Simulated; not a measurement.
The system is ReSe2.

```
CELL_PARAMETERS angstrom
6.60650 0.00000 0.00000
-3.25054 5.88107 0.00000
-1.73319 -1.20207 6.38798
ATOMIC_POSITIONS crystal
Re 0.25260 0.69730 0.50570
Re 0.74740 0.30270 0.49430
Re 0.69620 0.69800 0.50630
Re 0.30380 0.30200 0.49370
Se 0.01070 0.87790 0.29110
Se 0.98930 0.12210 0.70890
Se 0.01700 0.63800 0.77800
Se 0.98300 0.36200 0.22200
Se 0.51250 0.64000 0.77720
Se 0.48750 0.36000 0.22280
Se 0.51070 0.87790 0.29110
Se 0.48930 0.12210 0.70890
```

Base run:

| Property | Result |
| --- | --- |
| Program | unnamed code |
| Functional | PBEsol |
| Potentials or basis | built-in PAW |
| Cutoff | 420 eV (not typed: the program's choice for these potentials) |
| k mesh | 5 × 5 × 4 |
| Occupations | fermi-dirac, width 0.05 eV |
| Spin | no spin polarisation |

Its results: band gap on the k mesh 0.70 eV, indirect (least direct gap 0.88 eV); pressure 2.4 GPa; largest force 2.553 eV/Å.

Q: The run is repeated on the same cell with these changes: functional from PBEsol to PBE; occupations from fermi-dirac, width 0.05 eV to gaussian, width 0.012 eV. What comes out?

A: Band gap on the k mesh 0.72 eV, indirect (least direct gap 0.89 eV); pressure 7.3 GPa; largest force 2.955 eV/Å.

Caveats: spin-orbit coupling is left out, which moves the levels of the heavy elements; forces of over 1 eV/Å show positions far from the minimum, so gaps and moduli don't describe the material at rest; the PAW data sets come from PBE, with cores solved anew for the run's functional, which leaves a small shift of forces and pressure (some runs); odd divisions of the mesh miss points on the zone boundary, where band edges often lie, so the gap on the mesh can be too wide (some runs).

Wall time of the runs with 12 atoms in the input: PBE single point, 35 s; PBEsol band structure, 68 s. They ran on 4 threads of Intel Xeon at 2.5 GHz (Skylake/Cascade Lake). Launch command: `dft run input.yaml --threads 4 --pin off --max-ram 11264MiB --backend cpu --events-out ev --progress --plain --runs-dir out`. The times give a sense of scale, and aren't a controlled comparison. The hosts were shared, and the program was a development build.
